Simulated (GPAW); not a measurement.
Runs of GPAW 26.7.0 on SiO2. It takes space group P4_2/mnm (No. 136, tetragonal). The conventional cell has a = 4.233 Å, b = 4.233 Å, c = 2.693 Å, α = 90.00°, β = 90.00°, γ = 90.00°. Si (site symmetry mmm) is surrounded by 6 O at 1.78 to 1.84 Å. Around O (site symmetry m2m) lie 3 Si at 1.78 to 1.84 Å. The cell comes from a database or a generator and needn't be the stable form of this composition.

```csv
task,cell,k mesh,cutoff (eV),smearing,maxiter,response ecut,response k mesh,response bands,kernels,gap on the mesh (eV),pressure (GPa),largest force (eV/Å)
single point,"P4_2/mnm, 8.04 Å³/atom",6 × 6 × 10,800,fermi-dirac 0.05 eV,150,-,-,-,-,5.07,3.6,0.09
dielectric tensor,"P4_2/mnm, 7.8 Å³/atom",5 × 5 × 8,600,fermi-dirac 0.001 eV,150,80 eV,7 × 7 × 11,64,["RPA"],(b),-,-
single point,"atoms moved at random, drawn with an rms of 0.05 Å",6 × 6 × 10,800,fermi-dirac 0.05 eV,150,-,-,-,-,4.95,3.0,1.39
single point,"P4_2/mnm, 8.04 Å³/atom",5 × 5 × 8,600,fermi-dirac 0.05 eV,120,-,-,-,-,(a),-4.1,0.09
dielectric tensor,"P4_2/mnm, 7.92 Å³/atom",5 × 5 × 8,600,fermi-dirac 0.001 eV,150,80 eV,7 × 7 × 11,64,["RPA"],5.39,-,-
```

Alike in all rows: level PBE; potentials or basis GPAW PAW data sets (gpaw-data 1.2.1), pw; no spin polarisation.

**Question.** Fill in the values left out.

**Answer.** (a) 5.06; (b) 5.71.

Caveats: the long-wavelength limit can be off by a per cent or two (some runs); an odd mesh through Γ misses points on the zone boundary, where band edges often lie (some runs); the cutoff is short for stress and forces, so pressures can be off by a GPa or more (some runs).

Run times: 5 timed runs behind this (inputs of 6 atoms) took 43 s to 7.2 min of wall time each (median 2.8 min), on one thread of Intel Xeon Platinum 8259CL (Skylake/Cascade Lake) or Intel Xeon Platinum 8488C (Sapphire Rapids). The hosts were shared with other jobs.
